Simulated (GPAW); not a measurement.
Crystal: AlGaN2.

```
Ga Al N
1.0
     3.14528    0.00000    0.00000
    -1.57264    2.72389    0.00000
     0.00000    0.00000    5.09689
Ga Al N
1 1 2
Direct
  0.66667 0.33333 0.49717
  0.00000 0.00000 0.99926
  0.00000 0.00000 0.62816
  0.66667 0.33333 0.11180
```

The cell comes from a database or a generator and needn't be the stable form of this composition.

Base run:

| Property | Result |
| --- | --- |
| Program | GPAW 26.7.0 |
| Functional | TB-mBJ |
| Potentials or basis | GPAW PAW data sets for LDA (gpaw-data 1.2.1) |
| Cutoff | 800 eV |
| Basis | pw |
| k mesh | 8 × 8 × 4 |
| Occupations | fermi-dirac, width 0.05 eV |
| Spin | no spin polarisation |

Its results: band gap on the k mesh 4.34 eV, direct.

**Question.** The run is repeated on the same cell with these changes: functional from TB-mBJ to r2SCAN; potentials or basis from GPAW PAW data sets for LDA (gpaw-data 1.2.1) to GPAW PAW data sets (gpaw-data 1.2.1). What comes out?

**Answer.** Band gap on the k mesh 3.52 eV, direct.

Caveats: a model potential gives levels but no total energy (some runs).

Wall times with 4 atoms in the input: TB-mBJ single point, 1.9 min; r2SCAN band structure, 2.5 min. They ran on one thread of Arm Neoverse V2. The times give a sense of scale, and aren't a controlled comparison. The hosts were shared with other jobs.
